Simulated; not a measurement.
**Strain response of B2Ru**

Method: DFT PBEsol, scalar-relativistic, plane waves, PAW. (420 eV cutoff, 12×8×10 k-mesh, Gaussian smearing of 0.10 eV, no spin polarisation)

Starting point, cell and atoms relaxed:

```xyz
6
Lattice="2.8523 0.0000 0.0000 0.0000 4.6230 0.0000 0.0000 0.0000 4.0230" Properties=species:S:1:pos:R:3 pbc="T T T"
B     0.0000    3.7155    1.4588
B     0.0000    0.9075    1.4588
B     1.4261    1.4040    2.5643
B     1.4261    3.2191    2.5643
Ru    0.0000    0.0000    3.4146
Ru    1.4261    2.3115    0.6085
```

Deformation: all cell vectors scaled alike, the atoms relaxed, all within the symmetry that the strain leaves. Energies are extrapolated to zero smearing.

Task: Give the structure at +4.5 %.

Result:
```xyz
6
Lattice="2.9806 0.0000 0.0000 0.0000 4.8311 0.0000 0.0000 0.0000 4.2041" Properties=species:S:1:pos:R:3 pbc="T T T"
B     0.0000    3.8809    1.5239
B     0.0000    0.9502    1.5239
B     1.4903    1.4654    2.6802
B     1.4903    3.3657    2.6802
Ru    0.0000    0.0000    3.5213
Ru    1.4903    2.4155    0.6828
```
Space group Pmmn (59), 132.8 meV/atom over the relaxed crystal.

Wall time of the runs with 6 atoms in the input, where recorded: PBEsol single point, 8.7 s on one thread of Intel Xeon Platinum 8488C (Sapphire Rapids); PBEsol relaxation (6 runs), 56 to 89 s each on one thread of Arm Neoverse V1. The times give a sense of scale, and aren't a controlled comparison. The hosts were shared, and the program was a development build.
